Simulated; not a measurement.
TaC, one cell by several methods

```
Ta C
1.0
    -0.04454    2.20473    2.20473
     2.20473   -0.04454    2.20473
     2.20473    2.20473   -0.04454
Ta C
1 1
Direct
  0.00000 0.00000 0.00000
  0.50000 0.50000 0.50000
```

Atom numbers follow the list: Ta1, C2.

The geometry is COD entry 9008731, unchecked; take it as a test cell. The listed cell was then made from it by scaling, straining or moving an atom.

Spin polarisation is left out, and whether a magnetic state lies lower isn't shown here.

Spin–orbit coupling is left out, though it moves levels of the heavy atoms by tenths of an eV or more.

Methods: DFT, LDA, PAW with the program's default frozen-core files, scalar-relativistic; DFT, LDA, all-electron LAPW, scalar-relativistic.

For PAW: a Γ-centred 16×16×16 k mesh, Fermi–Dirac smearing of 0.05 eV, cutoff 420 eV, no spin polarisation; the PAW files were made with PBE, and the program remakes their frozen cores for this functional. LAPW targets a basis error of 1 meV/atom. The runs share mesh, smearing and spin set-up. Plane-wave (PAW) pressures include the program's estimate of the Pulay term.

Stress and pressure are positive in compression.

The change that made this cell: equal xy, yz and zx engineering shear strains of -2 %.

PAW results:

```
       quantity    PAW
 pressure (GPa)  -9.09
stress yz (GPa)   3.80
stress xz (GPa)   3.80
stress xy (GPa)   3.80
```

(1) What does all-electron LAPW give for the same quantities?

Answers

(1) 
```
       quantity   LAPW
 pressure (GPa)  -9.25
stress yz (GPa)   3.80
stress xz (GPa)   3.80
stress xy (GPa)   3.80
```

Of two timed runs behind this (inputs of 2 atoms), the shorter needed 6.1 s of wall time and the longer 1.7 min, on one thread of Intel Xeon Platinum 8488C (Sapphire Rapids). Launch command: `dft run input.yaml --threads 1 --pin off --max-ram 3072MiB --backend cpu --events-out ev --progress --plain --runs-dir out`. The hosts were shared, and the program was a development build.
